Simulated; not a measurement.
The system is HfRu.

```xyz
2
Lattice="3.3872 0.0000 0.0000 0.0000 3.3872 0.0000 0.0000 0.0000 3.3872" Properties=species:S:1:pos:R:3 pbc="T T T"
Hf    0.0000    0.0000    0.0000
Ru    1.6936    1.6936    1.6936
```

The cell isn't the ideal one: volume scaled by 1.15.

```yaml
Program: an electronic-structure code
Task: relaxation of cell and atoms
Functional: HSEsol
Potentials_or_basis: built-in PAW
Cutoff: "420 eV (not typed: the program's choice for these potentials)"
k_mesh: 4 × 4 × 4
Occupations: fermi-dirac, width 0.05 eV
Spin: spin-orbit coupling, no magnetisation
```

At the start: volume 19.43 Å³/atom.

Q: Where does the relaxation end?

A: It ends after 5 steps and the volume is 16.45 Å³/atom (-15.4 %); space group Pm-3m (No. 221, to 0.05 Å).

The path:
```
step  energy change (eV)  largest force (eV/Å)  volume (Å³)
   1              0.0000                0.0000        38.86
   2             -0.5685                0.0000        33.45
   3             -0.5747                0.0000        32.70
   4             -0.5754                0.0000        32.89
   5             -0.5728                0.0000        32.89
```

Final structure:
```
Hf Ru
1.0
     3.20404    0.00000    0.00000
     0.00000    3.20404    0.00000
     0.00000    0.00000    3.20404
Hf Ru
1 1
Direct
  0.00000 0.00000 0.00000
  0.50000 0.50000 0.50000
```

Caveat: the k mesh is coarse (spacing up to 0.46 Å⁻¹), so the values aren't converged, least of all with exact exchange; the volume moved by over 15 %; the plane-wave basis is chosen anew once the cell has moved, so the energies of steps on either side of that aren't comparable; the PAW data sets come from PBE, with cores solved anew for the run's functional, which leaves a small shift of forces and pressure.

Timing: the HSEsol cell relaxation with spin-orbit coupling behind this (2 atoms in its input) took 6.5 min on 2 threads of Intel Xeon 6975P-C (Granite Rapids), with a peak memory of 1.3 GiB. Launch command: `dft run input.yaml --threads 2 --pin off --max-ram 5632MiB --backend cpu --events-out ev --progress --plain --runs-dir out`. The host was shared with other jobs. The program was a development build.
